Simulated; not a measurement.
## LDA, PBE, PBEsol and r²SCAN on NiH

```
Ni H
1.0
     0.00000    1.83867    1.83867
     1.83867    0.00000    1.83867
     1.83867    1.83867    0.00000
Ni H
1 1
Direct
  0.00000 0.00000 0.00000
  0.50000 0.50000 0.50000
```

Atom numbers follow the list: Ni1, H2.

Structure from Materials Project entry mp-24719 (possibly hypothetical), not relaxed further.

Spin polarisation is left out, and whether a magnetic state lies lower isn't shown here.

One fixed cell is solved with several functionals by LAPW (all electrons), scalar-relativistically. A positive pressure means that the functional wants a larger cell.

Settings: a Γ-centred 15×15×15 k mesh, Fermi–Dirac smearing of 0.05 eV, basis error target 0.5 meV/atom, no spin polarisation.

```tsv
setting	P (GPa)	lowest level at Γ above −25 eV, from the valence-band top or, without a gap, the Fermi level (eV)
LDA	-7.76	-12.51
PBEsol	?	-12.59
r²SCAN	0.40	?
PBE	7.96	-12.59
```

(1) Fill in "lowest level at Γ above −25 eV, from the valence-band top or, without a gap, the Fermi level (eV)" for the row "r²SCAN".

(2) Fill in "P (GPa)" for the row "PBEsol".

Results:

(1) -13.11.

(2) -1.23.

Timing: 4 timed runs behind this (inputs of 2 atoms) took 12 to 23 s of wall time each, on one thread (processor not recorded). The program was a development build.
